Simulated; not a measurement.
Runs of the program on TiW. The structure is orthorhombic, space group Cmmm (No. 65). The conventional cell has a = 3.187 Å, b = 4.509 Å, c = 4.468 Å, α = 90.00°, β = 90.00°, γ = 90.00°. Around W (site symmetry mmm) lie 4 Ti at 2.74 Å and 4 W at 2.76 Å. Ti (site symmetry mmm) has 4 W at 2.74 Å and 4 Ti at 2.76 Å as nearest neighbours. The cell comes from a database or a generator and needn't be the stable form of this composition.

| task | level | potentials or basis | spin | k mesh | cutoff (eV) | basis error allowed | pressure (GPa) | V0 of scaled cells (Å³/atom) | B0 (GPa) |
| --- | --- | --- | --- | --- | --- | --- | --- | --- | --- |
| equation of state | r2SCAN | all-electron LAPW, scalar-relativistic | off | 10 × 10 × 6 | - | 0.001 eV/atom | - | 16.00 | 206 |
| band structure | PBEsol | all-electron LAPW, scalar-relativistic | off | 8 × 8 × 4 | 281 | 0.001 eV/atom | (b) | - | - |
| band structure | PBEsol | all-electron PAW datasets made for the crystal | off | 10 × 10 × 6 | 440 | - | -5.2 | - | - |
| equation of state | LDA | all-electron LAPW, scalar-relativistic | off | 10 × 10 × 6 | - | 0.001 eV/atom | - | 15.23 | 219 |
| band structure | LDA | all-electron LAPW, scalar-relativistic | off | 10 × 10 × 6 | 281 | 0.001 eV/atom | -10.5 | - | - |
| band structure | r2SCAN | all-electron LAPW, scalar-relativistic | off | 10 × 10 × 6 | 281 | 0.001 eV/atom | -0.8 | - | - |
| band structure | PBEsol | all-electron LAPW, scalar-relativistic | off | 10 × 10 × 6 | 281 | 0.001 eV/atom | -5.2 | - | - |
| band structure | PBEsol | all-electron LAPW, relativistic spinors | SOC, no magnetisation | 8 × 8 × 4 | 282 | 0.001 eV/atom | (c) | - | - |
| band structure | PBEsol | all-electron LAPW, non-relativistic | off | 10 × 10 × 6 | 275 | 0.001 eV/atom | (a) | - | - |
| band structure | PBEsol | all-electron LAPW, inner shells corrected to Dirac's equation | off | 10 × 10 × 6 | 281 | 0.001 eV/atom | -5.2 | - | - |
| equation of state | PBEsol | all-electron LAPW, scalar-relativistic | off | 10 × 10 × 6 | - | 0.0005 eV/atom | - | 15.64 | 209 |

Alike in all rows: cell as given; smearing fermi-dirac 0.05 eV.

Problem. Fill in the values left out.

Solution. (a) 1.4; (b) -5.4; (c) -5.1.

Caveats: the cell was scaled at fixed shape and fractional positions, which overstates the stiffness of a crystal with free parameters, most of all of layers and chains (some runs); the k mesh is thin for a metal, which can move the energy by tens of meV per atom (some runs); relativity is left out, which matters for the heavier elements (some runs).

Not every run made on this cell is shown here.

Wall-clock times with 2 atoms in the input: LDA band structure, 41 s; r2SCAN band structure, 49 s; PBEsol band structure (5 runs), 41 s to 2.3 min each; LDA equation of state, 4.5 min; r2SCAN equation of state, 5.4 min; PBEsol equation of state, 6.4 min; PBEsol band structure with spin-orbit coupling, 7.5 min. They ran on one thread of various Arm Neoverse and Intel Xeon processors. Launch command of the longest: `dft run input.yaml --threads 1 --pin off --max-ram 3072MiB --backend cpu --events-out ev --progress --plain --runs-dir out`. Each time covers all that its run computed. The hosts were shared, and the program was a development build.
